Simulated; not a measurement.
# K2Te: what symmetry allows forces and stress to be

```
K Te
1.0
     0.00000    3.82052    3.71254
     4.29443   -0.16108    3.87363
     4.29443    3.98160   -0.16108
K Te
2 1
Direct
  0.24430 0.25343 0.25253
  0.75026 0.74747 0.74657
  0.00544 0.99910 0.00090
```

Method: DFT PBEsol, scalar-relativistic, plane waves, PAW.

Plane waves to 420 eV, a k mesh through Γ of 6×6×6 on the computed 3-atom cell and Gaussian smearing (0.02 eV); no spin polarisation.

This distorted cell has space group Cm, with 2 operations.

Task: Without a calculation: in which directions can each atom feel a force?

Result: A force must be left unchanged by every operation that keeps its atom in place, so it lies in the space that those operations leave fixed. Atoms that the group maps onto each other feel forces of one size.
```csv
atom,site symmetry,operations at the site,equivalent to atom,allowed force (Cartesian)
K1,1,1,1,any direction
K2,1,1,1,any direction
Te3,m,2,3,"in the plane normal to (1.00, 0.00, 0.00)"
```

That leaves 5 independent force components of 9, tied by 2 conditions that the forces sum to zero, so 3 remain. A relaxation in this cell that keeps the symmetry moves the atoms in these directions alone.

Task: And the stress tensor?

Result: It must be invariant under the point group, which leaves 4 independent components: xz, xy vanish.

Task: Do the computed values obey this?

Result: Yes. Forces (eV/Å):
```
K1   0.079  0.040  0.031
K2  -0.079  0.040  0.031
Te3  0.000 -0.081 -0.062
```

Stress (GPa, compression positive, xx yy zz yz xz xy): -0.90 0.29 0.65 0.65 0.00 0.00. The program imposes the same operations on density, forces and stress, so this confirms the analysis and is no independent test of the calculation.

Timing: the PBEsol single point behind this (3 atoms in its input) took 32 s (wall time) on one thread (processor not recorded). Command: `dft run input.yaml --threads 1 --pin off --max-ram 1331MiB --backend cpu --events-out ev --progress --plain --runs-dir out`. The program was a development build.
